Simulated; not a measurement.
## How ScCu$_{2}$ stores the work of compression

Level of theory: DFT PBE, scalar-relativistic, plane waves, PAW. Run with 420 eV cutoff, 18×18×18 k-mesh, Gaussian smearing of 0.10 eV, no spin polarisation.

Reference structure (relaxed):

```
CELL_PARAMETERS angstrom
-1.65411 1.65411 4.18557
1.65411 -1.65411 4.18557
1.65411 1.65411 -4.18557
ATOMIC_POSITIONS crystal
Sc 0.00000 0.00000 0.00000
Cu 0.67319 0.67319 0.00000
Cu 0.32681 0.32681 0.00000
```

Cell and atoms were relaxed at each target pressure within the start's symmetry (I4/mmm), at zero temperature; other phases can be more stable under pressure. H = E + PV with P the target; E is the free energy at the smearing used, whose derivative the pressure is, per atom and counted from zero pressure. The mesh named is that at zero pressure; some other pressures ran on another.

| P (GPa) | V (Å³/atom) | E − E0 (meV) | H − H0 (meV) |
| --- | --- | --- | --- |
| 0 | 15.269 | 0.0 | 0.0 |
| 1 | 15.119 | 0.5 | 94.8 |
| 4 | 14.724 | 6.6 | 374.2 |
| 12 | 13.874 | 47.8 | 1087.0 |
| 25 | 12.892 | 158.8 | 2170.4 |
| 50 | 11.644 | 443.7 | 4077.4 |

Thermodynamics gives dH/dP = V along a relaxed path. Integrate V over P by the trapezoid rule and compare with the computed enthalpies.

With 1 eV/Å³ = 160.22 GPa, each step adds the mean volume times ΔP / 160.22:
```
P (GPa)  ∫V dP (meV) H − H0 (meV) difference (meV)
      1         94.8          94.8               0.0
      4        374.2         374.2               0.1
     12       1088.2        1087.0               1.2
     25       2174.1        2170.4               3.7
     50       4088.3        4077.4              10.9
```

V(P) curves upward, so the trapezoid rule runs high; integrating a smooth curve through the same points puts that excess at about 11.0 meV at 50 GPa, against the 10.9 meV found.

At 50 GPa, how much of the enthalpy change is stored energy and how much is the PV term?

E rises by 444 meV/atom and PV is 50 × 11.644 / 160.22 = 3634 meV/atom, so PV makes 89 % of ΔH. So between rival structures at high pressure a small difference in volume can outweigh the difference in energy: 1 % of this volume is worth 36.3 meV/atom at this pressure.

What bulk modulus do the lowest pressures give?

From the pressures that the runs reached, -0.98 GPa (15.419 Å³) and 1.02 GPa (15.119 Å³), B = −ΔP/Δln V = 2.00 / 0.0196 = 102 GPa, a mean over that range.

Run times: 7 of the runs behind this (inputs of 3 atoms) needed 47 s to 2.4 min of wall time each (median 77 s), on one thread (processor not recorded). For example: PBE cell relaxation, 2.3 min. The program was a development build.
